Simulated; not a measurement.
The system is AgAu.

```xyz
2
Lattice="1.4576 0.8415 4.7306 -1.4576 0.8415 4.7306 0.0000 -1.6831 4.7306" Properties=species:S:1:pos:R:3 pbc="T T T"
Au    0.0000    0.0000    7.0960
Ag    0.0000    0.0000    0.0000
```

The cell comes from a database or a generator and needn't be the stable form of this composition.

| Item | Value |
| --- | --- |
| Program | unnamed code |
| Task | single point |
| Functional | PBEsol |
| Potentials or basis | built-in PAW |
| Cutoff | 420 eV (not typed: the program's choice for these potentials) |
| k mesh | 11 × 11 × 11 |
| Occupations | fermi-dirac, width 0.05 eV |
| Spin | no spin polarisation |

On this cell: pressure -4.7 GPa; largest force under 0.003 eV/Å; band gap on the k mesh none (metal or under the smearing width).

The same run follows on a disturbed copy (atoms moved at random, drawn with an rms of 0.05 Å):

```xyz
2
Lattice="1.4576 0.8415 4.7306 -1.4576 0.8415 4.7306 0.0000 -1.6831 4.7306" Properties=species:S:1:pos:R:3 pbc="T T T"
Au   -0.0030   -0.0444    7.1210
Ag    0.0098   -0.0082   -0.0118
```

Q: What does the disturbed cell give?

A: The energy (extrapolated to zero smearing) moves by +2.5 meV/atom; pressure -4.6 GPa; largest force 0.228 eV/Å; band gap on the k mesh none (metal or under the smearing width).

Forces on the atoms (eV/Å):
```
Au   0.014  0.040 -0.224
Ag  -0.014 -0.040  0.224
```

Stress tensor (GPa, compression positive):
```
-5.31  0.01 -0.04
 0.01 -5.39 -0.05
-0.04 -0.05 -3.16
```

Caveats: the PAW data sets come from PBE, with cores solved anew for the run's functional, which leaves a small shift of forces and pressure.

Time and hardware: of two timed runs behind this (PBEsol single point; inputs of 2 atoms), the shorter needed 3.5 s of wall time and the longer 22 s, on one thread of Intel Xeon at 2.3 GHz. Launch command: `dft run input.yaml --threads 1 --pin off --max-ram 3584MiB --backend cpu --events-out ev --progress --plain --runs-dir out`. The hosts were shared, and the program was a development build.
